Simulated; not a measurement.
Runs of the program on SiNi3. The structure is trigonal, space group R-3m (No. 166). The conventional cell has a = 2.586 Å, b = 2.586 Å, c = 22.986 Å, α = 90.00°, β = 90.00°, γ = 120.00°. Around Ni (site symmetry 3m) lie 3 Si at 2.34 Å and 9 Ni at 2.52 to 2.59 Å. Around Ni (site symmetry -3m) lie 12 Ni at 2.52 to 2.59 Å. Si (site symmetry -3m) is surrounded by 6 Ni at 2.34 Å and 6 Si at 2.59 Å. The cell comes from a database or a generator and needn't be the stable form of this composition.

```tsv
task	level	U	cutoff (eV)	basis error allowed	gap on the mesh (eV)	pressure (GPa)	moment (μB)	largest force (eV/Å)
density of states	PBEsol+U	Ni d U = 2 eV	280	0.002 eV/atom	none	-6.2	0.82	0.11
band structure	LDA	-	280	0.002 eV/atom	-	(b)	0.22	0.11
single point	PBEsol	-	303	0.001 eV/atom	none	-6.3	(a)	0.06
band structure	r2SCAN	-	280	0.002 eV/atom	-	-3.8	1.31	0.01
```

Alike in all rows: potentials or basis all-electron LAPW, scalar-relativistic; spin collinear, ferromagnetic start; cell as given; k mesh 12 × 12 × 12; smearing fermi-dirac 0.05 eV.

Question: Estimate the missing entries.

Answer: (a) 0.48; (b) -12.6.

Caveats: the magnetic state may not be the lowest (some runs); U is the effective U less J, on atomic orbitals that reach past the spheres (some runs); the U is typed as a test and isn't derived for this compound (some runs).

A k mesh can miss the band edges.

A gap of «none» marks a metal or a gap under the smearing width.

Not every run made on this cell is shown here.

Run times: 4 timed runs behind this (inputs of 4 atoms) took 1.7 to 8.7 min of wall time each, on 4 threads of various Arm Neoverse and Intel Xeon processors. Among them: LDA band structure, 1.7 min; PBEsol single point, 1.8 min; r2SCAN band structure, 6.3 min. The times give a sense of scale, and aren't a controlled comparison. The hosts were shared, so the times are rough. The program was a development build.
